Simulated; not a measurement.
The cell comes from COD entry 1527977, which wasn't checked; take it as a given geometry. The listed cell was then made from it by scaling, straining or moving an atom.

TiRu: DFT, PBEsol, PAW with the program's default frozen-core files, scalar-relativistic. What sets it apart from a plain run of this crystal: equal xy, yz and zx engineering shear strains of -2 %.

Command: `dft run input.yaml --threads 1 --pin off --max-ram 3072MiB --backend cpu --events-out ev --progress --plain --runs-dir out` The run took 8.4 s on 1 thread of Arm Neoverse V2, on a shared host, peak memory 0.43 GiB.

```yaml
crystal:
  lattice:
    - [3.067, -0.03067, -0.03067]
    - [-0.03067, 3.067, -0.03067]
    - [-0.03067, -0.03067, 3.067]
  atoms:
    - { symbol: Ti, position: [0.5, 0.5, 0.5] }
    - { symbol: Ru, position: [0.0, 0.0, 0.0] }
kpoints:
  mp_grid: { grid: [12, 12, 12] }
scf:
  occupations: { method: fermi_dirac, width: 0.05 }
hamiltonian:
  xc: pbesol
  pseudopotentials: { kind: paw }
output:
  forces: true
  stress: true
  eigenvalues: true
  efg: { contact_densities: true }
  write_density: true
  write_potential: true
  elf: true
  volumetric_format: npy
```

Output (standing set-up lines are left out):

```
Crystal: 2 atoms, lattice volume = 28.841 Å³
Basis set: ecut = 420 eV, 575 PW (Γ), exchange–correlation on 48×48×48 points (8 copies of the dense FFT grid, shifted against one another)
Symmetry: 12 space group operations
Space group: R-3m (ITA 166), of the structure as read, at distance tolerance 3.1e-5 Å
k-points: 189 of 1728
SCF iter   1: F=—  HF=-8291.903469 eV  |F-HF|=—  |Δ(HF+E_count)|=         —  Δρ=9.57e-3  dr2=3.39e-2  ethr=1.77e-3  ⟨swp⟩=4.7  Hψ=13741  notcnv=0
preconditioner: auto → none  [metal: Δε(μ)=0.004 eV  Ē_g=4.460 eV  σ=0.050 eV  W_gap=0.02  n_scr=6 (ndim 8)  ℏωp=24.0 eV  f_vac=0.000  D(μ)=0.48/eV (n_scr^D=0)  sad-step TF]
SCF iter   2: F=—  HF=-8291.899109 eV  |F-HF|=—  |Δ(HF+E_count)|=   4.36e-3  Δρ=5.30e-3  dr2=1.29e-2  ethr=1.21e-4  ⟨swp⟩=2.0  Hψ=6016  notcnv=0
SCF iter   3: F=—  HF=-8291.897434 eV  |F-HF|=—  |Δ(HF+E_count)|=   1.68e-3  Δρ=8.76e-4  dr2=3.73e-4  ethr=4.60e-5  ⟨swp⟩=2.1  Hψ=3918  notcnv=0
SCF iter   4: F=—  HF=-8291.897409 eV  |F-HF|=—  |Δ(HF+E_count)|=   2.44e-5  Δρ=1.08e-4  dr2=2.45e-6  ethr=1.33e-6  ⟨swp⟩=2.0  Hψ=5046  notcnv=0
SCF iter   5: F=—  HF=-8291.897421 eV  |F-HF|=—  |Δ(HF+E_count)|=   1.20e-5  Δρ=9.93e-6  dr2=3.43e-8  ethr=8.75e-9  ⟨swp⟩=2.0  Hψ=6022  notcnv=0
SCF iter   6: F=-8291.897421 eV  HF=-8291.897421 eV  |F-HF|=4.09e-10  |Δ(HF+E_count)|=   1.85e-9  Δρ=1.16e-6  dr2=4.52e-10  ethr=1.23e-10  ⟨swp⟩=5.1  Hψ=17581  notcnv=0
the search or the solves at the SCF's close seem to have found levels that the self-consistency loop had missed (the run counts 1). By its estimate they hold under 1e-12 electrons; where the run keeps them, the occupations were computed again with them
SCF 1 converged in 6 iterations: F = -8291.897421 eV  dr2 = 4.52e-10
  greatest PAW one-centre occupation: 0.999 electrons in one spin orbital (limit 2), on the Ti atom at site 0 (counted from 0), in its partial waves of l = 0
SCF converged after 6 iterations
Free energy (F): -8291.897421 eV
Harris-Foulkes:  -8291.897421 eV  (|F-HF|=4.09e-10)
Internal energy: -8291.893333 eV  (E = F + TS)
E sigma→0 (E₀):  -8291.895377 eV
Entropy (-TS):   -0.004089 eV (-2.044 meV/atom)
Fermi energy:    19.187606 eV
--- Per-component energies (eV) ---
  E_band       = -211.930233
  E_kinetic    = 788.604333
  E_local      = -2075.917517  (includes V_loc(G=0)·N_el)
  E_nonlocal   = 352.567327
  E_hartree    = 738.571120
  E_xc         = -287.522875
  E_vxc        = -361.971411  (∫ρ·V_xc dr)
  E_paw        = -4421.521709  (= ΣΔE_a)
  E_vpaw       = -392.354796  (= ΣTr[D̂ρ^β])
  E_aug_tail   = -0.000072  (compensation charges beyond the density's cutoff)
  E_ewald      = -3387.066619
  E_core_change = 0.392680  (= ΣΔE_core)
  E_smearing   = -0.004089  (= −TS)
  E_closure    = -0.000000  (closes the sum)
  Σ components = -8291.897421   (vs F -8291.897421, Δ=0.00e0)
--- Forces (eV/Å), atoms counted from 1 ---
  atom   1  Ti    -0.00000000     0.00000000     0.00000000
  atom   2  Ru    -0.00000000    -0.00000000    -0.00000000
  max |Σ_I F_I| component: 4.73e-30 eV/Å
--- Stress (GPa, compression-positive) ---
       -4.400543       1.780146       1.780146
        1.780146      -4.400543       1.780146
        1.780146       1.780146      -4.400543
  P = ⅓ Tr σ = -4.4005 GPa (-44.005 kbar)
--- PAW observables at the nuclei: V_zz in 10²¹ V/m², potentials from the cell's mean, atoms counted from 1 ---
  atom   1  Ti V_zz =    -0.141759   η = 0.0000   by run symmetry: allowed
            electrostatic potential = -2537.625185 V   contact ρ = 56646.473674 e/Å³
  atom   2  Ru V_zz =    +1.688226   η = 0.0000   by run symmetry: allowed
            electrostatic potential = -6800.385350 V   contact ρ = 718382.453538 e/Å³
--- Band table (eV; the first three rows and the last of 189) ---
  k-point 0: bands = ["-53.4386", "-37.7154", "-23.4381", "-23.3955", "-23.3955", "-13.9551", "-13.9497", "-13.9497", "11.9251", "14.1996", "14.1996", "17.4378", "17.7802", "17.7802", "20.6978", "20.6978", "22.3211", "22.3211"]
  k-point 1: bands = ["-53.4379", "-37.7143", "-23.4404", "-23.4009", "-23.3942", "-13.9694", "-13.9533", "-13.9497", "12.0699", "14.2687", "14.3059", "17.4456", "17.7515", "17.8033", "20.5652", "20.7437", "22.0746", "22.1668"]
  k-point 2: bands = ["-53.4357", "-37.7112", "-23.4538", "-23.4084", "-23.3907", "-14.0164", "-13.9551", "-13.9496", "12.4873", "14.4710", "14.6044", "17.4483", "17.6769", "17.8971", "20.1919", "20.8689", "21.5023", "21.6304"]
  k-point 188: bands = ["-53.4050", "-37.6504", "-23.5441", "-23.5156", "-23.5156", "-14.1624", "-14.1594", "-14.1594", "15.6710", "15.6710", "15.8044", "17.6648", "17.6648", "17.8452", "19.7234", "19.7234", "22.0846", "22.0846"]
```
